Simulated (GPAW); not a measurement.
Runs of GPAW 26.7.0 on GaP. The structure is hexagonal, space group P6_3mc (No. 186). The conventional cell has a = 3.842 Å, b = 3.842 Å, c = 6.333 Å, α = 90.00°, β = 90.00°, γ = 120.00°. Ga (site symmetry 3m) is surrounded by 4 P at 2.36 to 2.37 Å. P (site symmetry 3m) is surrounded by 4 Ga at 2.36 to 2.37 Å. Measurements of this composition are mostly on another form, of space group No. 216.

```tsv
task	level	potentials or basis	spin	cell	optimizer	fmax	max steps	band path	band points	gap on the mesh (eV)	pressure (GPa)	relaxed volume (Å³/atom)	largest force (eV/Å)
relaxation of cell and atoms	BP86	PAW data sets generated in the run's folder for this functional, pw	off	relaxed	BFGS	0.05 eV/Å	60	-	-	1.25	0.3	21.32	0.03
band structure	LDA	the program's PAW data sets (release 1.2.1) made for this functional, pw	SOC, no magnetisation	as given	-	-	-	GMKGALHA,LM,KH	60	1.21	(b)	-	-
relaxation of cell and atoms	WC	PAW data sets generated in the run's folder for this functional, pw	off	relaxed	FIRE	0.02 eV/Å	60	-	-	1.25	-0.1	20.58	0.01
band structure	SCAN	GPAW PAW data sets (gpaw-data 1.2.1), pw	SOC, no magnetisation	as given	-	-	-	GMKGALHA,LM,KH	100	(a)	1.3	-	0.01
band structure	GLLB-SC	the program's PAW data sets (release 1.2.1) made for this functional, pw	off	as given	-	-	-	GMKGALHA,LM,KH	60	2.24	-	-	-
relaxation of cell and atoms	PBE+D4	GPAW PAW data sets (gpaw-data 1.2.1), pw	off	relaxed	BFGS	0.02 eV/Å	40	-	-	1.38	0.0	(c)	0.02
band structure	RPBE	the program's PAW data sets (release 1.2.1) made for this functional, pw	SOC, no magnetisation	as given	-	-	-	GMKGALHA,LM,KH	60	1.48	6.7	-	0.02
```

Alike in all rows: k mesh 6 × 6 × 3; cutoff (eV) 600; smearing fermi-dirac 0.05 eV.

Q: Fill in the values left out.

A: (a) 1.71; (b) -0.8; (c) 20.52.

Caveats: the data sets keep Ga 3d, Li 1s and Be 1s frozen, and some such compounds lay over 1.5 % in volume off other programs (some runs); an odd mesh through Γ misses points on the zone boundary, where band edges often lie (some runs); the real-space grid changes only in steps as the cell moves (some runs); spin-orbit coupling was added after a scalar SCF, so levels and gaps hold it while energy, forces, pressure and moments don't (some runs); this program's spin-orbit splittings come out too wide for heavy elements (some runs); the PAW data sets were made with another functional, which shifts forces and pressure a little (some runs); the GLLB-SC gap is the Kohn-Sham gap of the path plus the derivative discontinuity (some runs).

A k mesh can miss the band edges, and rows without SOC leave out spin-orbit coupling on Ga.

Wall time of the runs with 4 atoms in the input: BP86 cell relaxation, 57 s; GLLB-SC band structure, 60 s; LDA band structure, 62 s; RPBE band structure, 64 s; PBE+D4 cell relaxation, 74 s; WC cell relaxation, 95 s; SCAN band structure, 4.6 min. They ran on one thread of Arm Neoverse V1. Each time covers all that its run computed. The hosts were shared with other jobs.
